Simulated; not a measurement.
## CsBr: energy along a strain

CsBr, Pm-3m, a = 4.286 Å (as given, not relaxed at this level: 1.1 GPa). The program: PBE, PAW, 420 eV, Γ-centred 6×6×6 mesh on 2 atoms, Gaussian smearing 0.05 eV; no spin polarisation. Cell vectors (Å): 4.286 0.000 0.000; 0.000 4.286 0.000; 0.000 0.000 4.286. The cell is strained by x per cent times the pattern (0 1 0 0 0 0) in the order xx yy zz yz xz xy (engineering shears), with fractional coordinates held. y is the free energy over the start, V0 = 39.366 Å³/atom.

```
x (%) y (meV/atom)
-6.00             ?
-4.50         20.35
-3.00         11.54
-1.50          4.80
 0.00          0.00
 1.50         -3.00
 3.00         -4.30
 4.50         -4.00
 5.25         -3.27
 6.00         -2.18
```

Problem. Fit y = c1 x + c2 x² + c3 x³ to the other rows, get the stiffness along the pattern, and predict the missing energy.

Solution. Least squares on the rows shown. y = −2.5937 x + 0.40374 x² − 0.0053846 x³. The clamped-ion stiffness p·C·p = 2 × 4.037 eV × 160.2 / 39.366 Å³ = 33 GPa, which is C22 in these axes (C11 of the cubic crystal) (second derivative at the start, which stands under stress). At x = -6.00 the fit asked for gives 31.26 meV/atom. The run gave 31.40 meV/atom, so the fit is 0.14 meV/atom too low, a small miss on the scale of the series.

Timing: 10 of the runs behind this (PBE single point; inputs of 2 atoms) took 2 to 3.4 s of wall time each (median 2.8 s), on one thread of Arm Neoverse V1. Launch command: `dft run input.yaml --threads 1 --pin off --max-ram 2560MiB --backend cpu --events-out ev --progress --plain --runs-dir out`. The hosts were shared, and the program was a development build.
